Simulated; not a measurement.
# LaBi (Fm-3m): a series of runs

The runs below take LaBi through single point, equation of state, with PBE.

Program: an electronic-structure code. These are calculated values, not measurements. Logs are shortened: lines on timing, memory, paths and dates and some standing lists are left out, and cuts for length are marked.

**The experiment to reproduce.**

“Tuning the electronic and the crystalline structure of LaBi by pressure”, 2016, arxiv:1607.03560 reports, for a powder of LaBi: bulk modulus 52 ± 1 GPa.

The results are compared with them further down.

### Step 1. The structure

It takes space group Fm-3m (No. 225, cubic). Conventional cell: a = 6.565 Å, b = 6.565 Å, c = 6.565 Å, α = 90.00°, β = 90.00°, γ = 90.00°. Bi (site symmetry m-3m) is surrounded by 6 La at 3.28 Å. La (site symmetry m-3m) has 6 Bi at 3.28 Å as nearest neighbours.

### Step 2. Single point, PBE, 33.25 Å³/atom (volume scaled by 0.94)

Contents of input.yaml:

```yaml
crystal:
  lattice:
    - [0.0, 3.2154914019, 3.2154914019]
    - [3.2154914019, 0.0, 3.2154914019]
    - [3.2154914019, 3.2154914019, 0.0]
  atoms:
    - { symbol: Bi, position: [0.5, 0.5, 0.5] }
    - { symbol: La, position: [0.0, 0.0, 0.0] }
hamiltonian:
  xc: pbe
  pseudopotentials: { kind: paw, partial_waves: polarizable }
kpoints:
  mp_grid: { grid: [7, 7, 7] }
scf:
  occupations: { method: fermi_dirac, width: 0.05 }
output:
  forces: true
  stress: true
  eigenvalues: true
  write_density: true
  write_potential: true
  elf: true
  volumetric_format: npy
```

Potentials or basis: built-in PAW polarizable.

Command:

```bash
dft run input.yaml --threads 2 --pin off --max-ram 5120MiB --backend cpu --events-out ev --progress --plain --runs-dir out
```

What it wrote:

```text
Warning: RAYON_NUM_THREADS=2 ignored (pool sized by the plan → 2); use --threads N
Engine: dft, x86_64-unknown-linux-gnu
Pseudopotentials: kind: paw
Pseudopotential: Bi, paw, valence charge 15, recommended cutoff 420 eV (normal), Bi.paw
Pseudopotential: La, paw, valence charge 11, recommended cutoff 420 eV (normal), La.paw
Functional definition: PBE
  parameter kappa = 0.804
  parameter beta = 0.06672455060314922
  exchange = pbe_x(kappa = kappa, mu = beta*pi^2/3)
  correlation = pbe_c(beta = beta)
Crystal: 2 atoms, lattice volume = 66.492 Å³
Basis set: ecut = 420 eV, 1291 PW (Γ), exchange–correlation on 64×64×64 points (8 copies of the dense FFT grid, shifted against one another)
Bands: 17, of which v1, the nominal top of the filled ones, is band 13 counted from 1 (12 counted from 0)
Symmetry: 48 space group operations
Space group: Fm-3m (ITA 225), of the structure as read, at distance tolerance 4.1e-5 Å
k-points: 20 of 343
Non-local potential: Bi, projectors of the file, l = 0: 2, l = 1: 2, l = 2: 2, l = 3: 2
Non-local potential: La, projectors of the file, l = 0: 3, l = 1: 2, l = 2: 2, l = 3: 3
PAW form: soft (Blöchl's): semilocal exchange-correlation on the pseudo side does not see the compensation charge
PAW one-centre angular grid: Bi, 590 points (default); XC on 64 Gauss nodes
PAW one-centre angular grid: La, 590 points (default); XC on 64 Gauss nodes
Initial density: superposition of atomic densities (neutral atoms: chi_scale 0, normalization atom), corrected by the library's trained network
Initial wavefunctions: pseudopotential atomic-orbital guess
Functional: x = pbe(κ = 0.804, μ = 0.2195149727645171), c = pbe(β = 0.06672455060314922)
Partial waves of La: polarizable
Partial waves of Bi: polarizable
SCF iter   1: F=—  HF=-18648.644067 eV  |F-HF|=—  |Δ(HF+E_count)|=         —  Δρ=1.77e-3  dr2=4.21e-3  ethr=1.77e-3  ⟨swp⟩=4.2  Hψ=1454  notcnv=0
preconditioner: auto → none  [insulator: Δε(μ)=0.178 eV  Ē_g=16.248 eV  σ=0.050 eV  W_gap=0.67  n_scr=14 (ndim 8)  ℏωp=22.3 eV  f_vac=0.000  D(μ)=0.36/eV (n_scr^D=0)  ε∞_Penn≈2.9]
SCF iter   2: F=—  HF=-18648.643735 eV  |F-HF|=—  |Δ(HF+E_count)|=   3.32e-4  Δρ=8.40e-4  dr2=9.99e-4  ethr=1.62e-5  ⟨swp⟩=2.1  Hψ=847  notcnv=0
SCF iter   3: F=—  HF=-18648.643492 eV  |F-HF|=—  |Δ(HF+E_count)|=   2.44e-4  Δρ=3.33e-4  dr2=5.97e-5  ethr=3.84e-6  ⟨swp⟩=2.9  Hψ=683  notcnv=0
SCF iter   4: F=—  HF=-18648.643538 eV  |F-HF|=—  |Δ(HF+E_count)|=   4.66e-5  Δρ=6.75e-5  dr2=1.63e-6  ethr=2.30e-7  ⟨swp⟩=2.2  Hψ=511  notcnv=0
SCF iter   5: F=—  HF=-18648.643540 eV  |F-HF|=—  |Δ(HF+E_count)|=   2.19e-6  Δρ=1.94e-5  dr2=1.25e-7  ethr=6.26e-9  ⟨swp⟩=2.0  Hψ=577  notcnv=0
SCF iter   6: F=-18648.643541 eV  HF=-18648.643541 eV  |F-HF|=2.70e-9  |Δ(HF+E_count)|=   2.94e-7  Δρ=2.15e-6  dr2=1.19e-9  ethr=3.85e-10  ⟨swp⟩=10.3  Hψ=2649  notcnv=0
SCF 1 converged in 6 iterations: F = -18648.643541 eV  dr2 = 1.19e-9
SCF converged after 6 iterations
Free energy (F): -18648.643541 eV
Harris-Foulkes:  -18648.643541 eV  (|F-HF|=2.70e-9)
Internal energy: -18648.640485 eV  (E = F + TS)
E sigma→0 (E₀):  -18648.642013 eV
Entropy (-TS):   -0.003056 eV (-1.528 meV/atom)
Fermi energy:    11.071385 eV
--- Per-component energies (eV) ---
  E_band       = -120.134360
  E_kinetic    = 498.910685
  E_local      = -1871.468866  (includes V_loc(G=0)·N_el)
  E_nonlocal   = 653.010953
  E_hartree    = 621.369311
  E_xc         = -291.385863
  E_vxc        = -293.162583  (∫ρ·V_xc dr)
  E_paw        = -16080.456101  (= ΣΔE_a)
  E_vpaw       = -350.162571  (= ΣTr[D̂ρ^β])
  E_aug_tail   = -0.000444  (compensation charges beyond the density's cutoff)
  E_ewald      = -2178.620161
  E_smearing   = -0.003056  (= −TS)
  E_closure    = 0.000000  (closes the sum)
  Σ components = -18648.643541   (vs F -18648.643541, Δ=0.00e0)
--- Forces (eV/Å), atoms counted from 1 ---
  atom   1  Bi     0.00000000    -0.00000000    -0.00000000
  atom   2  La    -0.00000000     0.00000000    -0.00000000
  max |Σ_I F_I| component: 1.49e-28 eV/Å
--- Stress (GPa, compression-positive) ---
        6.275832       0.000000       0.000000
       -0.000000       6.275832       0.000000
        0.000000       0.000000       6.275832
  P = ⅓ Tr σ = 6.2758 GPa (62.758 kbar)
--- Band table (eV; the first three rows and the last of 20) ---
  k-point 0: bands = ["-21.4010", "-10.6379", "-10.6379", "-10.5773", "-10.5773", "-10.5773", "-5.0576", "-5.0576", "-5.0576", "0.4971", "11.4121", "11.4121", "11.4121", "12.3539", "12.3539", "12.3539", "13.0098"]
  k-point 1: bands = ["-21.3966", "-10.6426", "-10.6426", "-10.5773", "-10.5759", "-10.5759", "-5.1519", "-5.0478", "-5.0478", "0.7204", "10.2573", "10.7605", "10.7605", "12.3886", "12.5779", "12.5779", "13.2116"]
  k-point 2: bands = ["-21.3867", "-10.6534", "-10.6534", "-10.5773", "-10.5723", "-10.5723", "-5.3469", "-5.0258", "-5.0258", "1.2406", "8.7307", "9.9023", "9.9023", "12.5260", "12.9670", "12.9670", "13.3618"]
  k-point 19: bands = ["-21.3740", "-10.6512", "-10.6255", "-10.5749", "-10.5708", "-10.5629", "-5.2806", "-5.2646", "-5.1249", "1.2881", "9.0400", "9.6020", "9.7936", "12.6049", "12.9752", "13.2409", "13.2743"]
```

Run time: 0.96 s. Hardware: 2 threads of AMD EPYC 7B13 (Zen 3), shared host; peak memory 0.48 GiB.

Results:

```yaml
Free_energy: -18648.6435 eV
Pressure: 6.3 GPa
Band_gap_on_the_k_mesh: none (metal or under the smearing width)
```

Caveat: spin-orbit coupling is left out, which moves the levels of the heavy elements.

### Step 3. Single point, PBE, 33.95 Å³/atom (volume scaled by 0.96)

Contents of input.yaml:

```yaml
crystal:
  lattice:
    - [0.0, 3.2381364536, 3.2381364536]
    - [3.2381364536, 0.0, 3.2381364536]
    - [3.2381364536, 3.2381364536, 0.0]
  atoms:
    - { symbol: Bi, position: [0.5, 0.5, 0.5] }
    - { symbol: La, position: [0.0, 0.0, 0.0] }
hamiltonian:
  xc: pbe
  pseudopotentials: { kind: paw, partial_waves: polarizable }
kpoints:
  mp_grid: { grid: [7, 7, 7] }
scf:
  occupations: { method: fermi_dirac, width: 0.05 }
output:
  forces: true
  stress: true
  eigenvalues: true
```

Potentials or basis: built-in PAW polarizable.

Command:

```bash
dft run input.yaml --threads 2 --pin off --max-ram 5120MiB --backend cpu --events-out ev --progress --plain --runs-dir out
```

It took 0.82 s on 2 threads of AMD EPYC 7B13 (Zen 3), shared host; peak memory 0.48 GiB.

It converged, with:

```
Free energy            : -18648.6923 eV
Pressure               : 4.8 GPa
Band gap on the k mesh : none (metal or under the smearing width)
```

Caveat: spin-orbit coupling is left out, which moves the levels of the heavy elements.

### Step 4. Single point, PBE, 34.66 Å³/atom (volume scaled by 0.98)

input.yaml: that of step 3 with these lines changed.

```diff
@@ -2,5 +2,5 @@
   lattice:
-    - [0.0, 3.2381364536, 3.2381364536]
-    - [3.2381364536, 0.0, 3.2381364536]
-    - [3.2381364536, 3.2381364536, 0.0]
+    - [0.0, 3.2604691349, 3.2604691349]
+    - [3.2604691349, 0.0, 3.2604691349]
+    - [3.2604691349, 3.2604691349, 0.0]
   atoms:
```

Command:

```bash
dft run input.yaml --threads 2 --pin off --max-ram 5120MiB --backend cpu --events-out ev --progress --plain --runs-dir out
```

It took 0.83 s on 2 threads of AMD EPYC 7B13 (Zen 3), shared host; peak memory 0.47 GiB.

The run converged. Its results:

| Quantity | Value |
| --- | --- |
| Free energy | -18648.7288 eV |
| Pressure | 3.5 GPa |
| Band gap on the k mesh | none (metal or under the smearing width) |

Caveat: spin-orbit coupling is left out, which moves the levels of the heavy elements.

### Step 5. Single point, PBE, 35.37 Å³/atom

input.yaml: that of step 4 with these lines changed.

```diff
@@ -2,5 +2,5 @@
   lattice:
-    - [0.0, 3.2604691349, 3.2604691349]
-    - [3.2604691349, 0.0, 3.2604691349]
-    - [3.2604691349, 3.2604691349, 0.0]
+    - [0.0, 3.2825, 3.2825]
+    - [3.2825, 0.0, 3.2825]
+    - [3.2825, 3.2825, 0.0]
   atoms:
```

Command:

```bash
dft run input.yaml --threads 2 --pin off --max-ram 5120MiB --backend cpu --events-out ev --progress --plain --runs-dir out
```

It took 0.84 s on 2 threads of AMD EPYC 7B13 (Zen 3), shared host; peak memory 0.47 GiB.

It converged, with:

* Free energy: -18648.7540 eV
* Pressure: 2.3 GPa
* Band gap on the k mesh: none (metal or under the smearing width)

Caveat: spin-orbit coupling is left out, which moves the levels of the heavy elements.

### Step 6. Single point, PBE, 36.08 Å³/atom (volume scaled by 1.02)

input.yaml: that of step 5 with these lines changed.

```diff
@@ -2,5 +2,5 @@
   lattice:
-    - [0.0, 3.2825, 3.2825]
-    - [3.2825, 0.0, 3.2825]
-    - [3.2825, 3.2825, 0.0]
+    - [0.0, 3.3042390441, 3.3042390441]
+    - [3.3042390441, 0.0, 3.3042390441]
+    - [3.3042390441, 3.3042390441, 0.0]
   atoms:
@@ -19 +19,5 @@
   eigenvalues: true
+  write_density: true
+  write_potential: true
+  elf: true
+  volumetric_format: npy
```

Potentials or basis: built-in PAW polarizable.

Command:

```bash
dft run input.yaml --threads 2 --pin off --max-ram 5120MiB --backend cpu --events-out ev --progress --plain --runs-dir out
```

It took 1.1 s on 2 threads of AMD EPYC 7B13 (Zen 3), shared host; peak memory 0.48 GiB.

Results (log left out):

```
Free energy            : -18648.7692 eV
Pressure               : 1.2 GPa
Band gap on the k mesh : none (metal or under the smearing width)
```

Caveat: spin-orbit coupling is left out, which moves the levels of the heavy elements.

### Step 7. Single point, PBE, 36.78 Å³/atom (volume scaled by 1.04)

Contents of input.yaml:

```yaml
crystal:
  lattice:
    - [0.0, 3.325695743, 3.325695743]
    - [3.325695743, 0.0, 3.325695743]
    - [3.325695743, 3.325695743, 0.0]
  atoms:
    - { symbol: Bi, position: [0.5, 0.5, 0.5] }
    - { symbol: La, position: [0.0, 0.0, 0.0] }
hamiltonian:
  xc: pbe
  pseudopotentials: { kind: paw, partial_waves: polarizable }
kpoints:
  mp_grid: { grid: [7, 7, 7] }
scf:
  occupations: { method: fermi_dirac, width: 0.05 }
output:
  forces: true
  stress: true
  eigenvalues: true
```

Command:

```bash
dft run input.yaml --threads 2 --pin off --max-ram 5120MiB --backend cpu --events-out ev --progress --plain --runs-dir out
```

Wall time 0.87 s (2 threads of AMD EPYC 7B13 (Zen 3), shared host); peak memory 0.48 GiB.

Results (log left out):

```
Free energy            : -18648.7753 eV
Pressure               : 0.2 GPa
Band gap on the k mesh : none (metal or under the smearing width)
```

Caveat: spin-orbit coupling is left out, which moves the levels of the heavy elements.

### Step 8. Single point, PBE, 37.49 Å³/atom (volume scaled by 1.06)

input.yaml: that of step 7 with these lines changed.

```diff
@@ -2,5 +2,5 @@
   lattice:
-    - [0.0, 3.325695743, 3.325695743]
-    - [3.325695743, 0.0, 3.325695743]
-    - [3.325695743, 3.325695743, 0.0]
+    - [0.0, 3.3468790896, 3.3468790896]
+    - [3.3468790896, 0.0, 3.3468790896]
+    - [3.3468790896, 3.3468790896, 0.0]
   atoms:
@@ -19 +19,5 @@
   eigenvalues: true
+  write_density: true
+  write_potential: true
+  elf: true
+  volumetric_format: npy
```

Command:

```bash
dft run input.yaml --threads 2 --pin off --max-ram 5120MiB --backend cpu --events-out ev --progress --plain --runs-dir out
```

Run time: 1.1 s. Hardware: 2 threads of AMD EPYC 7B13 (Zen 3), shared host; peak memory 0.48 GiB.

The run converged. Its results:

- Free energy: -18648.7732 eV
- Pressure: -0.7 GPa
- Band gap on the k mesh: none (metal or under the smearing width)

Caveat: spin-orbit coupling is left out, which moves the levels of the heavy elements.

### Step 9. Equation of state, PBE

Potentials or basis: built-in PAW polarizable.

This step only gathers the single runs of the series.

Results:

```yaml
Equilibrium_volume: 36.94 Å³/atom
Bulk_modulus: 47 GPa
Pressure_derivative_of_the_bulk_modulus: 4.3
```

Energy against volume, from the lowest point:
| volume (Å³/atom) | energy (meV/atom) |
| --- | --- |
| 33.246 | 65.89 |
| 33.954 | 41.48 |
| 34.661 | 23.27 |
| 35.368 | 10.64 |
| 36.076 | 3.05 |
| 36.783 | 0.00 |
| 37.490 | 1.05 |

Caveat: spin-orbit coupling is left out, which moves the levels of the heavy elements.

### Step 10. How close it comes

Step 9. Against the measured bulk modulus of LaBi, 52 GPa (powder; “Tuning the electronic and the crystalline structure of LaBi by pressure”, 2016, arxiv:1607.03560), the calculated 47 GPa is off by -8.8 %. The fit is for a static lattice scaled at fixed shape and fixed fractional positions.
